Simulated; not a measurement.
The system is CdAs2.

```
CELL_PARAMETERS angstrom
-4.01906 4.01906 2.36282
4.01906 -4.01906 2.36282
4.01906 4.01906 -2.36282
ATOMIC_POSITIONS crystal
Cd 0.00000 0.00000 0.00000
Cd 0.75000 0.25000 0.50000
As 0.43671 0.62500 0.31171
As 0.87500 0.68671 0.31171
As 0.31329 0.12500 0.68829
As 0.37500 0.56329 0.68829
```

The cell is a database's computed one.

Base run:

```yaml
Program: an electronic-structure code
Functional: PBE
Potentials_or_basis: built-in PAW
Cutoff: "420 eV (not typed: the program's choice for these potentials)"
k_mesh: 7 × 7 × 7
Occupations: fermi-dirac, width 0.05 eV
Spin: no spin polarisation
```

Its results: band gap on the k mesh 0.29 eV, indirect (least direct gap 1.09 eV); pressure 1.7 GPa; largest force 0.213 eV/Å.

Question: The run is repeated on the same cell with these changes: functional from PBE to PBEsol. What comes out?

Answer: Band gap on the k mesh 0.23 eV, indirect (least direct gap 1.04 eV); pressure -1.3 GPa; largest force 0.090 eV/Å.

PBEsol binds more tightly than PBE, so the same cell stands under less pressure.

Caveats: the k mesh misses the band edges, so the gap on the mesh is wider than the one along the path (some runs); the PAW data sets come from PBE, with cores solved anew for the run's functional, which leaves a small shift of forces and pressure (some runs).

Wall-clock times with 6 atoms in the input: PBE band structure, 41 s; PBEsol band structure, 46 s. They ran on 2 threads of Intel Xeon at 2.7 GHz. Launch command: `dft run input.yaml --threads 2 --pin off --max-ram 5632MiB --backend cpu --events-out ev --progress --plain --runs-dir out`. The times give a sense of scale, and aren't a controlled comparison. The hosts were shared with other jobs. The program was a development build.
